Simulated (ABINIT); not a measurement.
Input of an ABINIT 10.8.3 (patched build) run:

The input run.abi:

```
# Datasets: one volume each
ndtset 7
getwfk -1
scalecart1 3*0.9795861087
scalecart2 3*0.9864848297
scalecart3 3*0.9932883884
scalecart4 3*1.0000000000
scalecart5 3*1.0066227096
scalecart6 3*1.0131594038
scalecart7 3*1.0196128224

# Pseudopotentials
pp_dirpath "./"
pseudos "Tl.GGA_PBE-JTH.xml, Br.GGA_PBE-JTH.xml"

# Structure
acell 7.521109976 7.521109976 7.521109976
rprim
     1.0000000000     0.0000000000     0.0000000000
     0.0000000000     1.0000000000     0.0000000000
     0.0000000000     0.0000000000     1.0000000000
ntypat 2
znucl 81 35
natom 2
typat 1 2
xred
     0.0000000000     0.0000000000     0.0000000000
     0.5000000000     0.5000000000     0.5000000000

# Plane-wave basis
ecut 22.0
pawecutdg 44.0

# k points
kptopt 1
ngkpt 7 7 7
nshiftk 1
shiftk 0.0 0.0 0.0

# Exchange and correlation
ixc 14

# Bands and occupations
nband 14
occopt 3
tsmear 0.05 eV

# SCF cycle
nstep 100
tolvrs 1.0e-9

# Output
iomode 3
prtwf 1
prtden 0
prteig 0
prtebands 0
enunit 1
```

Potentials or basis: JTH PAW PBE v2.0.

The run is started by

```sh
$ abinit run.abi > log 2>&1
```

(1) Predict the bulk modulus.

(2) What does it give for the equilibrium volume?

Results:

(1) 14.3 GPa (rough).

(2) 35.93 Å³/atom (rough: see the caveat).

Caveat: pressures at fixed basis lie under the slope of the energies; the minimum lies near or beyond the end of the volumes run; the PAW data sets were made with another functional, which shifts forces and pressure a little.

The revPBE equation of state behind this (2 atoms in its input) took 1.7 min of wall time on one thread of Arm Neoverse V1. The host was shared, so the time is rough.
